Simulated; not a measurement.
ZrB: single point with PBEsol

ZrB:

```
CELL_PARAMETERS angstrom
0.00000 2.32500 2.32500
2.32500 0.00000 2.32500
2.32500 2.32500 0.00000
ATOMIC_POSITIONS crystal
Zr 0.99841 0.00989 0.00417
B 0.50243 0.49132 0.51522
```

The cell isn't the ideal one: atoms moved at random, drawn with an rms of 0.05 Å.

```json
{"Program": "unnamed code", "Task": "single point", "Functional": "PBEsol", "Potentials or basis": "built-in PAW", "Cutoff": "420 eV (not typed: the program's choice for these potentials)", "k mesh": "10 × 10 × 10", "Occupations": "fermi-dirac, width 0.05 eV", "Spin": "no spin polarisation"}
```

| Property | Result |
| --- | --- |
| Pressure | 29.3 GPa |
| Largest force | 0.504 eV/Å |
| Band gap on the k mesh | none (metal or under the smearing width) |

Forces in eV/Å, atoms in the order of the input:
```
Zr  -0.170  0.341 -0.330
B    0.170 -0.341  0.330
```

Stress tensor (GPa, compression positive):
```
29.18  0.07 -0.07
 0.07 29.43  0.13
-0.07  0.13 29.41
```

Levels at points of the mesh, in eV from the Fermi level:
```
              k point  band 4  band 5  band 6  band 7  band 8  band 9  band 10  band 11  band 12
   (0.00, 0.00, 0.00)  -24.42   -8.31    1.84    1.86    1.89    3.43     3.54     3.91     4.05
  (0.00, 0.00, -0.50)  -24.52   -4.22   -3.54   -1.41   -1.40    5.76     5.77     7.37     8.23
  (0.00, -0.50, 0.00)  -24.52   -4.23   -3.53   -1.42   -1.41    5.77     5.77     7.37     8.25
 (0.00, -0.50, -0.50)  -24.76   -6.46   -1.18   -0.28    2.55    2.61     5.51     6.94     6.94
  (-0.50, 0.00, 0.00)  -24.52   -4.21   -3.54   -1.41   -1.40    5.76     5.76     7.37     8.21
 (-0.50, 0.00, -0.50)  -24.76   -6.46   -1.17   -0.28    2.56    2.59     5.50     6.94     6.94
 (-0.50, -0.50, 0.00)  -24.76   -6.46   -1.17   -0.28    2.56    2.59     5.50     6.94     6.94
(-0.50, -0.50, -0.50)  -24.52   -4.21   -3.54   -1.41   -1.40    5.76     5.76     7.37     8.21
```

Wall time 9.7 s on 2 threads of Arm Neoverse V2 (shared host), peak memory 0.47 GiB.

Caveat: the PAW data sets come from PBE, with cores solved anew for the run's functional, which leaves a small shift of forces and pressure.
